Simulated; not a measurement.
## Structures of CS₂: which is lowest?

Plane-wave DFT with scalar-relativistic PAW potentials, cutoff 420 eV, Γ-centred meshes chosen by cell and gap, Gaussian smearing with energies taken to zero width. Every cell was relaxed (cell and atoms) in a run of its own, within the symmetry of its start. Functional: LDA.

Relaxed structures (starts from databases or built by putting these elements on another compound's sites):
A. Imma, 12 atoms in the computed cell, a = 5.207 Å, b = 8.766 Å, c = 9.025 Å; sites (symmetry × multiplicity) C .2/m. × 4 + mm2 × 4, S .m. × 8 + m.. × 8; start: built
B. Fddd, 12 atoms in the computed cell, a = 4.236 Å, b = 10.086 Å, c = 18.639 Å; sites (symmetry × multiplicity) C ..2 × 16, S -1 × 16 + .2. × 16; start: built
C. Ccce, 12 atoms in the computed cell, a = 3.646 Å, b = 4.568 Å, c = 10.626 Å; sites (symmetry × multiplicity) C 222 × 4, S ..2 × 8; start: built

Problem. Rank them by energy. Could pressure change the order?

Solution.
```tsv
structure	group	E − E(lowest) (meV/atom)	V (Å³/atom)	gap on mesh (eV)
C	Ccce	0.0	14.75	0.17
B	Fddd	313	16.59	0.00
A	Imma	513	17.16	0.00
```

C is lowest, 313 meV/atom under B. The lowest is also the densest of these, so pressure wouldn't bring one of the others in at first order. Other structures may lie lower than all of these, and vibrations aren't counted.

Timing: 3 timed runs behind this (LDA cell relaxation; inputs of 12 atoms) needed 44 s to 19 min of wall time each, on 2 threads of various AMD EPYC and Arm Neoverse processors. Launch command: `dft run input.yaml --threads 2 --pin off --max-ram 5120MiB --backend cpu --events-out ev --progress --plain --runs-dir out`. The hosts were shared, so the times are rough. The program was a development build.
